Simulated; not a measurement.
# How much do the gradients of TiH8N2F6 depend on the method?

Cell: a COD entry, ions relaxed with PBE at fixed cell.

```cif
data_TiH8N2F6
_symmetry_space_group_name_H-M 'P-3m1'
_symmetry_Int_Tables_number 164
_cell_length_a 5.9200
_cell_length_b 5.9200
_cell_length_c 4.7020
_cell_angle_alpha 90.000
_cell_angle_beta 90.000
_cell_angle_gamma 120.000
loop_
_atom_site_label
_atom_site_type_symbol
_atom_site_symmetry_multiplicity
_atom_site_Wyckoff_symbol
_atom_site_fract_x
_atom_site_fract_y
_atom_site_fract_z
Ti Ti 1 a 0.0000 0.0000 0.0000
H2 H 2 d 0.6667 0.3333 0.9106
H4 H 6 i 0.7610 0.5220 0.6163
N N 2 d 0.6667 0.3333 0.6919
F F 6 i 0.3030 0.1515 0.2276
```

One atom of each set is listed.

First run. The numbers come from a DFT calculation (PBE, plane waves and PAW, scalar-relativistic, 420 eV cutoff, Γ-centred 5×5×5 k-points, Fermi–Dirac smearing 0.02 eV).

| site | V_zz (10²¹ V/m²) | η |
| --- | --- | --- |
| Ti | 0.58 | 0.00 |
| H2 | 3.12 | 0.00 |
| H4 | 3.01 | 0.01 |
| N | 0.40 | 0.00 |
| F | 4.53 | 0.08 |

Second run. The same atoms and settings, except that the functional is HSE06 and the mesh is 3×3×3.

(1) What does the second run give?

Answers

(1) 

| site | V_zz | η | change of V_zz |
| --- | --- | --- | --- |
| Ti | 0.61 | 0.00 | +0.03 |
| H2 | 3.11 | 0.00 | -0.01 |
| H4 | 3.00 | 0.01 | -0.01 |
| N | 0.38 | 0.00 | -0.02 |
| F | 5.23 | 0.08 | +0.70 |

The largest change of V_zz is on F, from 4.53 to 5.23. In per cent, |V_zz| changes by +5 on Ti, 0 on H, +16 on F (all sites that start above 0.5).

The lattice is static: at room temperature ammonium may turn and average the couplings of its hydrogen. The entry's hydrogen positions were far off; the other atoms hardly move on relaxation.
For the second run: The largest force is 0.5 eV/Å, so the atoms aren't at the calculated equilibrium and relaxing them would move these values.

Of two timed runs behind this (inputs of 17 atoms), the shorter took 43 s of wall time and the longer 83 s, on one thread of Arm Neoverse V1. Launch command: `dft run input.yaml --threads 1 --pin off --max-ram 3072MiB --backend cpu --events-out ev --progress --plain --runs-dir out`. The hosts were shared with other jobs. The program was a development build.
